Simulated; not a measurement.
**GeSe: Ga on a Ge site**

Computed with DFT PBE, scalar-relativistic, plane waves, PAW. Run with 420 eV cutoff, 2×2×2 k-mesh, shifted by half a step, Gaussian smearing of 0.01 eV, collinear spin.

Host crystal, relaxed:

```xyz
8
Lattice="11.1941 0.0000 0.0000 0.0000 3.8797 0.0000 0.0000 0.0000 4.5343" Properties=species:S:1:pos:R:3 pbc="T T T"
Ge    1.4179    0.9699    0.5472
Ge    9.7763    2.9098    3.9870
Ge    4.1792    2.9098    2.8143
Ge    7.0149    0.9699    1.7199
Se    9.5437    0.9699    2.2641
Se    1.6505    2.9098    2.2701
Se    7.2475    2.9098   -0.0030
Se    3.9466    0.9699    4.5373
```

Supercell of 32 atoms, rows in host cell vectors: 0 2 1; 0 -2 1; 1 0 0. Atoms relax at the host's cell, keeping the symmetry that the supercell leaves at the site. The cell is small, so energies carry finite-size errors of tenths of an eV. The host's Kohn–Sham gap is 0.88 eV. Atoms are taken from and returned to the elements' standard states.

The starting moments were lost, and the run ended without a moment.

Defect: Ga on a Ge site at (0.127, 0.250, 0.121) of the host cell.

Task: What is the formation energy of the neutral defect?

Result: 0.25 eV.

Task: Does the neutral defect carry a moment, and how do its surroundings relax?

Result: It adds no moment. The nearest neighbours before are 1 Se at 2.59 Å, 2 Se at 2.60 Å; after relaxation the atoms near the site are 3 Se at 2.60 Å; the largest move is 0.06 Å.

Run times: 5 of the runs behind this (inputs of 2 to 32 atoms) took 1.4 s to 7.3 min of wall time each (median 18 s), on 1 to 4 threads of Arm Neoverse V1 (where recorded). For example: PBE single point, 18 s on 4 threads; PBE relaxation, 7.3 min on 4 threads. Each time covers all that its run computed. Some machines were shared, so the times are rough. The program was a development build.
